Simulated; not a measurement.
**CdTe with iodine replacing Te, one structure, two calculations**

Cell: a supercell of CdTe (zinc blende type, F-43m) built from an entry of the Crystallography Open Database (COD), with the ions relaxed around the defect (PBE).

```cif
data_structure
_symmetry_space_group_name_H-M 'P 1'
_symmetry_Int_Tables_number 1
_cell_length_a 13.5977
_cell_length_b 13.5977
_cell_length_c 13.5977
_cell_angle_alpha 60.000
_cell_angle_beta 60.000
_cell_angle_gamma 60.000
_cell_volume 1777.78
loop_
_atom_site_label
_atom_site_type_symbol
_atom_site_fract_x
_atom_site_fract_y
_atom_site_fract_z
_atom_site_occupancy
Cd1 Cd 0.99379 0.99379 0.99379 1
Cd2 Cd 0.99379 0.99379 0.35197 1
Cd3 Cd 0.00008 0.00008 0.66659 1
Cd4 Cd 0.99379 0.35197 0.99379 1
Cd5 Cd 0.99738 0.33506 0.33506 1
Cd6 Cd 0.99738 0.33506 0.66582 1
Cd7 Cd 0.00008 0.66659 0.00008 1
Cd8 Cd 0.99738 0.66582 0.33506 1
Cd9 Cd 0.00008 0.66659 0.66659 1
Cd10 Cd 0.35197 0.99379 0.99379 1
Cd11 Cd 0.33506 0.99738 0.33506 1
Cd12 Cd 0.33506 0.99738 0.66582 1
Cd13 Cd 0.33506 0.33506 0.99738 1
Cd14 Cd 0.33333 0.33333 0.33333 1
Cd15 Cd 0.33506 0.33506 0.66582 1
Cd16 Cd 0.33506 0.66582 0.99738 1
Cd17 Cd 0.33506 0.66582 0.33506 1
Cd18 Cd 0.33171 0.66721 0.66721 1
Cd19 Cd 0.66659 0.00008 0.00008 1
Cd20 Cd 0.66582 0.99738 0.33506 1
Cd21 Cd 0.66659 0.00008 0.66659 1
Cd22 Cd 0.66582 0.33506 0.99738 1
Cd23 Cd 0.66582 0.33506 0.33506 1
Cd24 Cd 0.66721 0.33171 0.66721 1
Cd25 Cd 0.66659 0.66659 0.00008 1
Cd26 Cd 0.66721 0.66721 0.33171 1
Cd27 Cd 0.66721 0.66721 0.66721 1
I28 I 0.08333 0.08333 0.08333 1
Te29 Te 0.08513 0.08513 0.41574 1
Te30 Te 0.08513 0.08513 0.74733 1
Te31 Te 0.08513 0.41574 0.08513 1
Te32 Te 0.08388 0.41649 0.41649 1
Te33 Te 0.08513 0.41574 0.74733 1
Te34 Te 0.08513 0.74733 0.08513 1
Te35 Te 0.08513 0.74733 0.41574 1
Te36 Te 0.08257 0.75025 0.75025 1
Te37 Te 0.41574 0.08513 0.08513 1
Te38 Te 0.41649 0.08388 0.41649 1
Te39 Te 0.41574 0.08513 0.74733 1
Te40 Te 0.41649 0.41649 0.08388 1
Te41 Te 0.41649 0.41649 0.41649 1
Te42 Te 0.41766 0.41766 0.74900 1
Te43 Te 0.41574 0.74733 0.08513 1
Te44 Te 0.41766 0.74900 0.41766 1
Te45 Te 0.41766 0.74900 0.74900 1
Te46 Te 0.74733 0.08513 0.08513 1
Te47 Te 0.74733 0.08513 0.41574 1
Te48 Te 0.75025 0.08257 0.75025 1
Te49 Te 0.74733 0.41574 0.08513 1
Te50 Te 0.74900 0.41766 0.41766 1
Te51 Te 0.74900 0.41766 0.74900 1
Te52 Te 0.75025 0.75025 0.08257 1
Te53 Te 0.74900 0.74900 0.41766 1
Te54 Te 0.75025 0.75025 0.75025 1
```

Atoms are numbered from 1 in the order listed; like atoms form one site, named after its first atom.

First run. The numbers come from a DFT calculation (PBE, plane waves and PAW, scalar-relativistic, 420 eV cutoff, Γ-centred 2×2×2 k-points, Fermi–Dirac smearing 0.01 eV, cell charge +1).

```csv
site,atom,V_zz (10²¹ V/m²),η
Cd1,1,12.92,0.00
Cd3,3,0.64,0.29
Cd5,5,-1.12,0.82
Cd18,18,-0.55,0.00
I,28,0.00,–
Te29,29,4.14,0.05
Te32,32,0.042,0.00
Te36,36,-0.50,0.00
Te42,42,1.08,0.22
```

Second run. The same atoms and settings, except that the functional is r2SCAN and the cutoff is 500 eV.

(1) Given the first result, estimate the second.

Results:

(1) 

```tsv
site	atom	V_zz	η	change of V_zz
Cd1	1	13.91	0.00	+0.99
Cd3	3	0.69	0.28	+0.05
Cd5	5	-1.21	0.82	-0.09
Cd18	18	-0.58	0.00	-0.03
I	28	0.00	–	0.00
Te29	29	4.11	0.07	-0.03
Te32	32	0.028	0.00	-0.01
Te36	36	-0.55	0.00	-0.05
Te42	42	1.04	0.24	-0.04
```

The largest change of V_zz is on Cd1, from 12.92 to 13.91. In per cent, |V_zz| changes by +6 to +9 on Cd, -4 to -1 on Te (all sites that start above 0.5). Other sites without a gradient aren't listed.

The defect repeats with the cell of 54 atoms, so it feels its images: sites between two images don't show the values beside a lone defect, and zeros or small values of η there can come from the images' arrangement. The relaxation keeps the site symmetry -43m of the start, so the impurity can't leave its site; a start off the site could end lower. A uniform background compensates the cell's charge. Without spin–orbit coupling the gradients at and beside I and Te can be off by some per cent, at some sites by more.
For the first run: With a gap of 0.9 eV on this mesh, small gradients can still move by 0.1 × 10²¹ V/m² or more as the k-mesh gets denser.

Of two timed runs behind this (inputs of 54 atoms), the shorter took 3 min of wall time and the longer 10 min, on 4 threads of AMD EPYC 7B13 (Zen 3) or Intel Xeon at 2.5 GHz (Skylake/Cascade Lake). Launch command: `dft run input.yaml --threads 4 --pin off --max-ram 10240MiB --backend cpu --events-out ev --progress --plain --runs-dir out`. The hosts were shared, so the times are rough. The program was a development build.
